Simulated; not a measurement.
## CuCl2 under changes of volume

One of the cells (46.505 Å³/atom); the others are scaled copies at fixed shape and fractional positions:

```
Cu Cl
1.0
    -2.25486    2.25486    6.85990
     2.25486   -2.25486    6.85990
     2.25486    2.25486   -6.85990
Cu Cl
1 2
Direct
  0.00000 0.00000 0.00000
  0.00000 0.50000 0.50000
  0.50000 0.00000 0.50000
```

Measurements of this composition are mostly on another form, of space group No. 12.

| Quantity | Value |
| --- | --- |
| Program | unnamed code |
| Functional | r2SCAN |
| Potentials or basis | all-electron LAPW, scalar-relativistic |
| Cutoff | 286 eV (chosen from the basis error) |
| Basis error allowed | 0.002 eV/atom |
| k mesh | 8 × 8 × 8 |
| Occupations | fermi-dirac, width 0.05 eV |
| Spin | no spin polarisation |

```csv
volume (Å³/atom),energy over the lowest point (meV/atom),pressure (GPa)
43.714,8.66,1.3
44.644,2.66,0.7
45.574,0.00,0.2
46.505,?,?
47.435,3.22,-0.7
48.365,8.48,-1.1
49.295,15.83,-1.4
```

Problem. What does the run at 46.505 Å³/atom give?

Solution. Energy over the lowest point 0.29 meV/atom; pressure -0.3 GPa.

Worked out: A Birch-Murnaghan fit of order 3 (a polynomial in V^(-2/3)) to the other rows has its minimum at 45.94 Å³/atom with B0 = V·E''(V) = 24 GPa and B' = 4.8 at fixed shape and positions, which overstates the stiffness. It gives 0.29 meV/atom at 46.505 Å³/atom, against the run's 0.29, and -dE/dV = -0.3 GPa, against -0.3.

Energies are extrapolated to zero smearing.

Caveats: an odd number of electrons without spin polarisation forces a metal; a magnetic or distorted state may lie lower; the run has no spin polarisation.

Cost: 7 timed runs behind this (r2SCAN single point; inputs of 3 atoms) needed 25 to 26 s of wall time each (median 26 s), on 2 threads of Arm Neoverse V2. Launch command: `dft run input.yaml --threads 2 --pin off --max-ram 8192MiB --backend cpu --events-out ev --progress --plain --runs-dir out`. The hosts were shared, and the program was a development build.
